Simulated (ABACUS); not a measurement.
**SrFeO3 under changes of volume**

One of the cells (11.226 Å³/atom); the others are scaled copies at fixed shape and fractional positions:

```
Sr Fe O
1.0
     3.82881    0.00000    0.00000
     0.00000    3.82881    0.00000
     0.00000    0.00000    3.82881
Sr Fe O
1 1 3
Direct
  0.00000 0.00000 0.00000
  0.50000 0.50000 0.50000
  0.50000 0.50000 0.00000
  0.50000 0.00000 0.50000
  0.00000 0.50000 0.50000
```

The cell is a database's computed one.

```yaml
Program: ABACUS 3.10.1
Functional: PBEsol
Potentials_or_basis: PseudoDojo NC SR 0.4.1 PBEsol standard
Cutoff: 1225 eV
Density_cutoff: 4898 eV
Basis: plane waves
k_mesh: 7 × 7 × 7
Occupations: fermi-dirac, width 0.05 eV
Spin: collinear spin, ferromagnetic start
Starting_moments: "[0.0, 3.0, 0.0, 0.0, 0.0] μB"
```

| volume (Å³/atom) | energy over the lowest point (meV/atom) | pressure (GPa) | moment (μB per cell) |
| --- | --- | --- | --- |
| 10.552 | ? | ? | ? |
| 10.777 | 0.00 | 0.1 | 3.31 |
| 11.001 | 2.05 | -2.1 | 3.54 |
| 11.226 | 5.66 | -4.3 | 3.75 |
| 11.450 | 13.07 | -7.0 | 3.80 |
| 11.675 | 24.57 | -9.7 | 3.82 |
| 11.899 | 39.67 | -12.0 | 3.83 |

Task: What does the run at 10.552 Å³/atom give?

Result: Energy over the lowest point 2.26 meV/atom; pressure 3.8 GPa; moment 3.24 μB per cell.

Worked out: A Birch-Murnaghan fit of order 3 (a polynomial in V^(-2/3)) to the other rows has no minimum within the range. It gives -0.25 meV/atom at 10.552 Å³/atom, against the run's 2.26, and -dE/dV = 0.0 GPa, against 3.8. A parabola through the other rows of the moment, of slope 1.48 μB per Å³/atom there, extrapolates to 3.02 μB, against the run's 3.24.

Energies are extrapolated to zero smearing.

Caveats: a cell with one magnetic atom can't hold antiferromagnetic order, which such compounds often take.

Time and hardware: 7 timed runs behind this (PBEsol equation of state; inputs of 5 atoms) took 35 to 52 s of wall time each (median 38 s), on 4 MPI ranks of AMD EPYC 7R43 (Zen 3). Launch command: `OMP_NUM_THREADS=1 mpirun -np 4 abacus > log`. The hosts were shared with other jobs.
